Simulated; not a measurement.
A plane-wave DFT run (scalar-relativistic PAW potentials unless the input names others): input and command.

```yaml
crystal:
  lattice:
    - [5.8248247346, 0.0, 0.0]
    - [0.0, 6.2729746453, 0.0]
    - [0.0, 0.0, 26.9923928004]
  atoms:
    - { symbol: Ge, position: [0.6642643282, 0.8599370123, 0.283365296] }
    - { symbol: Ge, position: [0.3357356718, 0.1400629877, 0.283365296] }
    - { symbol: Pt, position: [0.5, 0.5, 0.2790128722] }
    - { symbol: Ge, position: [0.8252791326, 0.3697879367, 0.3304115783] }
    - { symbol: Ge, position: [0.1747208674, 0.6302120633, 0.3304115783] }
    - { symbol: Pt, position: [0.0, 0.0, 0.3312175846] }
    - { symbol: Ge, position: [0.6666091228, 0.8716451937, 0.3892794102] }
    - { symbol: Ge, position: [0.3333908772, 0.1283548063, 0.3892794102] }
    - { symbol: Pt, position: [0.5, 0.5, 0.3899456136] }
    - { symbol: Ge, position: [0.8310182361, 0.3725358418, 0.443703412] }
    - { symbol: Ge, position: [0.1689817639, 0.6274641582, 0.443703412] }
    - { symbol: Pt, position: [0.0, 0.0, 0.4432105477] }
    - { symbol: Ge, position: [0.6727052929, 0.8724155847, 0.499999996] }
    - { symbol: Ge, position: [0.3272947071, 0.1275844153, 0.499999996] }
    - { symbol: Pt, position: [0.5, 0.5, 0.5000000054] }
    - { symbol: Ge, position: [0.8310182365, 0.3725358428, 0.5562965978] }
    - { symbol: Ge, position: [0.1689817635, 0.6274641572, 0.5562965978] }
    - { symbol: Pt, position: [0.0, 0.0, 0.556789439] }
    - { symbol: Ge, position: [0.6666091247, 0.8716451933, 0.6107205825] }
    - { symbol: Ge, position: [0.3333908753, 0.1283548067, 0.6107205825] }
    - { symbol: Pt, position: [0.5, 0.5, 0.6100543989] }
    - { symbol: Ge, position: [0.8252791305, 0.3697879386, 0.6695884271] }
    - { symbol: Ge, position: [0.1747208695, 0.6302120614, 0.6695884271] }
    - { symbol: Pt, position: [0.0, 0.0, 0.6687824064] }
    - { symbol: Ge, position: [0.6642643276, 0.8599370127, 0.7166346972] }
    - { symbol: Ge, position: [0.3357356724, 0.1400629873, 0.7166346972] }
    - { symbol: Pt, position: [0.5, 0.5, 0.7209871378] }
basis:
  ecutwfc: 420
kpoints:
  mp_grid: { grid: [6, 6, 1] }
hamiltonian:
  xc: pbe
scf:
  occupations: { method: gaussian, width: 0.1 }
  mixing: { preconditioner: none }
output:
  forces: true
  eigenvalues: true
efield:
  axis: 3
  dipole_correction: true
  ramp_width: 0.04
```

```bash
dft run input.yaml --threads 4 --pin off --max-ram 10240MiB --backend cpu --events-out ev --progress --plain --runs-dir out
```

Abridged log:
```
Basis set: ecut = 420 eV, 19269 PW (Γ), exchange–correlation on 80×90×384 points (8 copies of the dense FFT grid, shifted against one another)
Bands: 249, of which v1, the nominal top of the filled ones, is band 207 counted from 1 (206 counted from 0)
Symmetry: 2 space group operations
k-points: 20 of 36
SCF iter   1: F=—  HF=-190021.720080 eV  |F-HF|=—  |Δ(HF+E_count)|=         —  Δρ=3.12e-3  dr2=2.00e-1  ethr=1.77e-3  p=0.000 e·Å  D=1.96e-10 V/Å  ΔV_dip= 0.00 eV  dr2_dipole=1.14e-7  V_vac-E_F(+/−)=4.59/4.59 eV  ⟨swp⟩=6.3  Hψ=18741  notcnv=0  defer=161
efield: sawtooth ramp at fractional position 0.9800 (placed from the atoms, in the widest stretch of the axis that holds none; the zero of the levels goes with the place), width 0.0400; the density the first Hamiltonian is built on has a dipole p = 0.000 e·Å; the dipole correction subtracts the counter field D = 1.96e-10 V/Å, which shifts the + side's vacuum level by  0.00 eV against the − side's; the planar-averaged density in the ramp window peaks in size at 1.3e-5 e/Å³
SCF iter   2: F=—  HF=-190022.166781 eV  |F-HF|=—  |Δ(HF+E_count)|=   4.47e-1  Δρ=8.15e-3  dr2=1.06e1  ethr=4.83e-5  p=0.001 e·Å  D=1.02e-4 V/Å  ΔV_dip= 0.00 eV  dr2_dipole=2.54e-4  V_vac-E_F(+/−)=4.82/4.82 eV  ⟨swp⟩=3.0  Hψ=9826  notcnv=0  defer=648  κ⁻¹=1.0e0(r=1)
SCF iter   3: F=—  HF=-190021.731065 eV  |F-HF|=—  |Δ(HF+E_count)|=   4.36e-1  Δρ=2.65e-3  dr2=5.14e-1  ethr=4.83e-5  p=-0.002 e·Å  D=-3.75e-4 V/Å  ΔV_dip=0.01 eV  dr2_dipole=4.46e-3  V_vac-E_F(+/−)=4.46/4.45 eV  ⟨swp⟩=2.5  Hψ=6848  notcnv=0  defer=602  κ⁻¹=9.0e-3(r=2)
SCF iter   4: F=—  HF=-190021.720509 eV  |F-HF|=—  |Δ(HF+E_count)|=   1.06e-2  Δρ=1.91e-3  dr2=1.28e0  ethr=4.83e-5  p=0.032 e·Å  D=5.79e-3 V/Å  ΔV_dip=-0.16 eV  dr2_dipole=9.97e-1  V_vac-E_F(+/−)=4.50/4.66 eV  ⟨swp⟩=2.0  Hψ=6151  notcnv=0  defer=287  κ⁻¹=7.1e-3(r=3)
SCF iter   5: F=—  HF=-190021.703301 eV  |F-HF|=—  |Δ(HF+E_count)|=   1.72e-2  Δρ=1.35e-3  dr2=2.55e-1  ethr=4.83e-5  p=-0.014 e·Å  D=-2.50e-3 V/Å  ΔV_dip=0.07 eV  dr2_dipole=1.86e-1  V_vac-E_F(+/−)=4.61/4.55 eV  ⟨swp⟩=2.0  Hψ=4585  notcnv=0  defer=287  κ⁻¹=4.3e-4(r=4)
SCF iter   6: F=—  HF=-190021.699975 eV  |F-HF|=—  |Δ(HF+E_count)|=   3.33e-3  Δρ=8.81e-4  dr2=1.53e-2  ethr=4.83e-5  p=0.000 e·Å  D=5.18e-5 V/Å  ΔV_dip= 0.00 eV  dr2_dipole=3.03e-5  V_vac-E_F(+/−)=4.57/4.58 eV  ⟨swp⟩=2.0  Hψ=4764  notcnv=0  defer=287  κ⁻¹=1.5e-4(r=5)
SCF iter   7: F=—  HF=-190021.698827 eV  |F-HF|=—  |Δ(HF+E_count)|=   1.15e-3  Δρ=2.57e-4  dr2=8.07e-4  ethr=3.69e-6  p= 0.000 e·Å  D=-3.03e-5 V/Å  ΔV_dip=0.00 eV  dr2_dipole=1.45e-6  V_vac-E_F(+/−)=4.56/4.56 eV  ⟨swp⟩=2.0  Hψ=5643  notcnv=0  defer=288  κ⁻¹=4.7e-5(r=6)
SCF iter   8: F=—  HF=-190021.699024 eV  |F-HF|=—  |Δ(HF+E_count)|=   1.97e-4  Δρ=1.94e-4  dr2=1.06e-3  ethr=1.95e-7  p=0.000 e·Å  D=8.52e-5 V/Å  ΔV_dip= 0.00 eV  dr2_dipole=1.13e-6  V_vac-E_F(+/−)=4.56/4.56 eV  ⟨swp⟩=3.0  Hψ=9791  notcnv=0  defer=289  κ⁻¹=2.4e-5(r=7)
   ...
SCF iter  10: F=—  HF=-190021.698957 eV  |F-HF|=—  |Δ(HF+E_count)|=   1.27e-5  Δρ=4.87e-5  dr2=1.33e-4  ethr=3.79e-8  p=0.001 e·Å  D=1.08e-4 V/Å  ΔV_dip= 0.00 eV  dr2_dipole=4.06e-6  V_vac-E_F(+/−)=4.56/4.56 eV  ⟨swp⟩=2.8  Hψ=5720  notcnv=0  defer=289  κ⁻¹=3.5e-6(r=8)
SCF iter  11: F=—  HF=-190021.698959 eV  |F-HF|=—  |Δ(HF+E_count)|=   1.58e-6  Δρ=2.41e-5  dr2=1.71e-5  ethr=3.21e-8  p= 0.000 e·Å  D=-2.41e-5 V/Å  ΔV_dip=0.00 eV  dr2_dipole=2.49e-7  V_vac-E_F(+/−)=4.56/4.56 eV  ⟨swp⟩=2.0  Hψ=5579  notcnv=0  defer=289  κ⁻¹=2.5e-6(r=8)
SCF iter  12: F=—  HF=-190021.699060 eV  |F-HF|=—  |Δ(HF+E_count)|=   1.01e-4  Δρ=1.59e-5  dr2=5.90e-6  ethr=4.12e-9  p=0.000 e·Å  D=6.12e-6 V/Å  ΔV_dip= 0.00 eV  dr2_dipole=1.48e-8  V_vac-E_F(+/−)=4.56/4.56 eV  ⟨swp⟩=2.1  Hψ=6221  notcnv=0  defer=326  κ⁻¹=1.1e-6(r=8)
SCF iter  13: F=—  HF=-190021.699060 eV  |F-HF|=—  |Δ(HF+E_count)|=   1.10e-7  Δρ=7.81e-6  dr2=3.16e-6  ethr=1.42e-9  p=0.000 e·Å  D=3.56e-7 V/Å  ΔV_dip= 0.00 eV  dr2_dipole=6.99e-10  V_vac-E_F(+/−)=4.56/4.56 eV  ⟨swp⟩=2.0  Hψ=5729  notcnv=0  defer=326  κ⁻¹=5.3e-6(r=8)
SCF iter  14: F=—  HF=-190021.699061 eV  |F-HF|=—  |Δ(HF+E_count)|=   5.67e-7  Δρ=9.69e-6  dr2=1.74e-5  ethr=7.64e-10  p=0.000 e·Å  D=7.38e-6 V/Å  ΔV_dip= 0.00 eV  dr2_dipole=1.67e-6  V_vac-E_F(+/−)=4.56/4.56 eV  ⟨swp⟩=2.0  Hψ=5639  notcnv=0  defer=326  κ⁻¹=4.4e-5(r=8)
SCF iter  15: F=—  HF=-190021.699064 eV  |F-HF|=—  |Δ(HF+E_count)|=   3.38e-6  Δρ=2.11e-5  dr2=2.34e-4  ethr=7.64e-10  p= 0.000 e·Å  D=-7.80e-5 V/Å  ΔV_dip=0.00 eV  dr2_dipole=1.85e-4  V_vac-E_F(+/−)=4.56/4.56 eV  ⟨swp⟩=2.0  Hψ=5537  notcnv=0  defer=326  κ⁻¹=1.8e-4(r=8)
SCF iter  16: F=—  HF=-190021.699060 eV  |F-HF|=—  |Δ(HF+E_count)|=   3.96e-6  Δρ=3.45e-6  dr2=2.34e-7  ethr=7.64e-10  p=0.000 e·Å  D=1.06e-6 V/Å  ΔV_dip= 0.00 eV  dr2_dipole=3.65e-8  V_vac-E_F(+/−)=4.56/4.56 eV  ⟨swp⟩=2.0  Hψ=5362  notcnv=0  defer=326  κ⁻¹=8.4e-5(r=8)
SCF iter  17: F=-190021.699060 eV  HF=-190021.699060 eV  |F-HF|=1.72e-8  |Δ(HF+E_count)|=   1.22e-8  Δρ=1.86e-6  dr2=4.13e-8  ethr=2.42e-11  p=0.000 e·Å  D=2.23e-8 V/Å  ΔV_dip= 0.00 eV  dr2_dipole=6.62e-11  V_vac-E_F(+/−)=4.56/4.56 eV  ⟨swp⟩=12.8  Hψ=22786  notcnv=0
SCF 1 converged in 17 iterations: F = -190021.699060 eV  dr2 = 4.13e-8
SCF converged after 17 iterations
Stability not checked: this state was not tested for a lower state beside it, because the mixer in use, unlike msr1, does not test its closes by its own steps (another_mixer; see scf.mixing.algorithm and scf.lower_state_search)
Free energy (F): -190021.699060 eV
Harris-Foulkes:  -190021.699060 eV  (|F-HF|=1.72e-8)
Internal energy: -190021.635689 eV  (E = F + TS)
E sigma→0 (E₀):  -190021.667374 eV
Entropy (-TS):   -0.063371 eV (-2.347 meV/atom)
Fermi energy:    4.588765 eV
Dipole field:    D = -0.000005 V/Å  (p = -0.000027 e·Å, saw-weighted, corrected)
Work function:   Φ+ = 4.5598 eV   Φ− = 4.5596 eV
Levels:          The Fermi level and band energies are counted from a zero that moves with the ramp; work functions are not
--- Forces (eV/Å), atoms counted from 1 ---
  atom   1  Ge    -0.00034992     0.00840120     0.00153463
  atom   2  Ge     0.00034992    -0.00840120     0.00153463
  atom   3  Pt     0.00000000     0.00000000    -0.00073488
  atom   4  Ge    -0.00892958     0.00252455    -0.00402534
  atom   5  Ge     0.00892958    -0.00252455    -0.00402534
  atom   6  Pt     0.00000000     0.00000000     0.00486662
  atom   7  Ge    -0.00154414     0.00359483    -0.00658385
  atom   8  Ge     0.00154414    -0.00359483    -0.00658385
  atom   9  Pt     0.00000000     0.00000000     0.00049100
  atom  10  Ge     0.00485659    -0.00074067     0.01510321
  atom  11  Ge    -0.00485659     0.00074067     0.01510321
  atom  12  Pt     0.00000000     0.00000000    -0.00490621
  atom  13  Ge     0.00786416    -0.00307674    -0.00000100
  atom  14  Ge    -0.00786416     0.00307674    -0.00000100
  atom  15  Pt     0.00000000     0.00000000    -0.00000410
  atom  16  Ge     0.00485772    -0.00074050    -0.01510553
  atom  17  Ge    -0.00485772     0.00074050    -0.01510553
  atom  18  Pt     0.00000000     0.00000000     0.00490617
  atom  19  Ge    -0.00154505     0.00359599     0.00658309
  atom  20  Ge     0.00154505    -0.00359599     0.00658309
  atom  21  Pt     0.00000000     0.00000000    -0.00049719
  atom  22  Ge    -0.00892892     0.00252413     0.00402416
  atom  23  Ge     0.00892892    -0.00252413     0.00402416
  atom  24  Pt     0.00000000     0.00000000    -0.00486818
  atom  25  Ge    -0.00035021     0.00840219    -0.00153503
  atom  26  Ge     0.00035021    -0.00840219    -0.00153503
  atom  27  Pt     0.00000000     0.00000000     0.00073450
```

Apart from outputs, empty bands and the relaxation, which only the reference makes, the input differs from a reference run on usual settings in scf.mixing.preconditioner: not typed → "none". The reference, at the same geometry, ended its own course with largest force 0.016 eV/Å, no gap on the mesh. This run converged in 17 SCF iterations with an energy at zero smearing within 0.01 meV/atom of the reference's, largest force 0.016 eV/Å, no gap on the mesh.

It took 4.4 min on 4 threads of Arm Neoverse V1, on a shared host, peak memory 6 GiB.